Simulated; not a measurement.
The system is TaAl3.

```
Ta Al
1.0
    -1.92060    1.92060    4.27010
     1.92060   -1.92060    4.27010
     1.92060    1.92060   -4.27010
Ta Al
1 3
Direct
  0.50000 0.50000 0.00000
  0.25000 0.75000 0.50000
  0.75000 0.25000 0.50000
  0.00000 0.00000 0.00000
```

* Program: an electronic-structure code
* Task: single point
* Functional: PBEsol
* Potentials or basis: all-electron LAPW, scalar-relativistic
* Cutoff: 225 eV (chosen from the basis error)
* Basis error allowed: 0.001 eV/atom
* k mesh: 10 × 10 × 10
* Occupations: fermi-dirac, width 0.05 eV
* Spin: no spin polarisation

On this cell: pressure -1.6 GPa; largest force under 0.003 eV/Å; band gap on the k mesh none (metal or under the smearing width).

The same run follows on a disturbed copy (atoms moved at random, drawn with an rms of 0.05 Å):

```
Ta Al
1.0
    -1.92060    1.92060    4.27010
     1.92060   -1.92060    4.27010
     1.92060    1.92060   -4.27010
Ta Al
1 3
Direct
  0.49611 0.48527 0.99469
  0.25362 0.74723 0.50287
  0.74485 0.26540 0.51479
  0.98607 0.99450 0.99078
```

Problem. What does the disturbed cell give?

Solution. The energy (extrapolated to zero smearing) moves by +13.0 meV/atom; pressure -1.2 GPa; largest force 0.727 eV/Å; band gap on the k mesh none (metal or under the smearing width).

Forces on the atoms (eV/Å):
```
Ta   0.503 -0.382  0.361
Al   0.279 -0.208 -0.308
Al  -0.628  0.170 -0.201
Al  -0.154  0.420  0.149
```

Stress tensor (GPa, compression positive):
```
-1.08 -0.25  0.58
-0.25 -1.11  0.19
 0.58  0.19 -1.38
```

Cost: of two timed runs behind this (PBEsol single point; inputs of 4 atoms), the shorter needed 31 s of wall time and the longer 4.8 min, on 2 threads of Arm Neoverse V1. Launch command: `dft run input.yaml --threads 2 --pin off --max-ram 8192MiB --backend cpu --events-out ev --progress --plain --runs-dir out`. The hosts were shared, and the program was a development build.
